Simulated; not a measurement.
Input deck for the program, then the block of the output on the nuclei.

The cell is a COD entry, taken as it stands.

```yaml
crystal:
  lattice:
    - [2.5750991265, 1.4867341739, 4.62177]
    - [-2.5750991265, 1.4867341739, 4.62177]
    - [0.0, -2.9734683477, 4.62177]
  atoms:
    - { symbol: Li, position: [0.275, 0.275, 0.275] }
    - { symbol: Li, position: [0.775, 0.775, 0.775] }
    - { symbol: Nb, position: [0.0, 0.0, 0.0] }
    - { symbol: Nb, position: [0.5, 0.5, 0.5] }
    - { symbol: O, position: [0.1062, 0.3533, 0.7148] }
    - { symbol: O, position: [0.7148, 0.1062, 0.3533] }
    - { symbol: O, position: [0.3533, 0.7148, 0.1062] }
    - { symbol: O, position: [0.2148, 0.8533, 0.6062] }
    - { symbol: O, position: [0.8533, 0.6062, 0.2148] }
    - { symbol: O, position: [0.6062, 0.2148, 0.8533] }
kpoints:
  mp_grid: { grid: [7, 7, 7] }
scf:
  occupations: { method: fermi_dirac, width: 0.02 }
hamiltonian:
  xc: pbe
  pseudopotentials: { kind: paw }
output:
  forces: true
  stress: true
  populations: true
  efg:
    quadrupole_moments_barn: { Li: -0.0401, Nb: -0.32, O: -0.02558 }
    contact_densities: true
```

```sh
dft run input.yaml --threads 4 --pin off --max-ram 8192MiB --backend cpu --events-out ev --progress --plain --runs-dir out
```

Of the output, the block on the nuclei alone is shown; the set-up, the SCF iterations, energies, forces and stress are cut.

```
--- PAW observables at the nuclei: V_zz in 10²¹ V/m², potentials from the cell's mean, atoms counted from 1 ---
  atom   1  Li V_zz =    +0.059979   η = 0.0000   by run symmetry: allowed   C_q = -0.0582 MHz
            electrostatic potential = -172.215799 V   contact ρ = 94.414394 e/Å³
  atom   2  Li V_zz =    +0.059979   η = 0.0000   by run symmetry: allowed   C_q = -0.0582 MHz
            electrostatic potential = -172.215799 V   contact ρ = 94.414394 e/Å³
  atom   3  Nb V_zz =    +5.910083   η = 0.0000   by run symmetry: allowed   C_q = -45.7297 MHz
            electrostatic potential = -6133.395967 V   contact ρ = 540935.899788 e/Å³
  atom   4  Nb V_zz =    +5.910083   η = 0.0000   by run symmetry: allowed   C_q = -45.7297 MHz
            electrostatic potential = -6133.395967 V   contact ρ = 540935.899788 e/Å³
  atom   5  O  V_zz =    +1.994242   η = 0.9792   by run symmetry: allowed   C_q = -1.2335 MHz
            electrostatic potential = -624.246128 V   contact ρ = 2157.499234 e/Å³
  atom   6  O  V_zz =    +1.994242   η = 0.9792   by run symmetry: allowed   C_q = -1.2335 MHz
            electrostatic potential = -624.246128 V   contact ρ = 2157.499234 e/Å³
  atom   7  O  V_zz =    +1.994242   η = 0.9792   by run symmetry: allowed   C_q = -1.2335 MHz
            electrostatic potential = -624.246128 V   contact ρ = 2157.499234 e/Å³
  atom   8  O  V_zz =    +1.994242   η = 0.9792   by run symmetry: allowed   C_q = -1.2335 MHz
            electrostatic potential = -624.246128 V   contact ρ = 2157.499234 e/Å³
  atom   9  O  V_zz =    +1.994242   η = 0.9792   by run symmetry: allowed   C_q = -1.2335 MHz
            electrostatic potential = -624.246128 V   contact ρ = 2157.499234 e/Å³
  atom  10  O  V_zz =    +1.994242   η = 0.9792   by run symmetry: allowed   C_q = -1.2335 MHz
            electrostatic potential = -624.246128 V   contact ρ = 2157.499234 e/Å³
```

Hardware: 4 threads of Intel Xeon Platinum 8259CL CPU @ 2.50GHz (Skylake/Cascade Lake) (x86_64; 16 cores open to the job, memory cap 8.0 GiB, no GPU), a shared host with a load of 0.6 a core. Wall time 7.5 s, CPU time 26 s, peak memory 0.6 GiB.

The calculated pressure of 7 GPa (PBE) comes partly from the unrelaxed atoms: it is 2.9 GPa once they are relaxed in the same cell. The largest force is 1.2 eV/Å, so the atoms aren't at the calculated equilibrium and relaxing them would move these values. Without spin–orbit coupling (the program notes it for Nb) the gradients can shift by some per cent, and by up to a factor of two, as the program warns. With these PAW files V_zz is typically within 2 to 3 % of all-electron values, but misses above 10 % occur on Li.
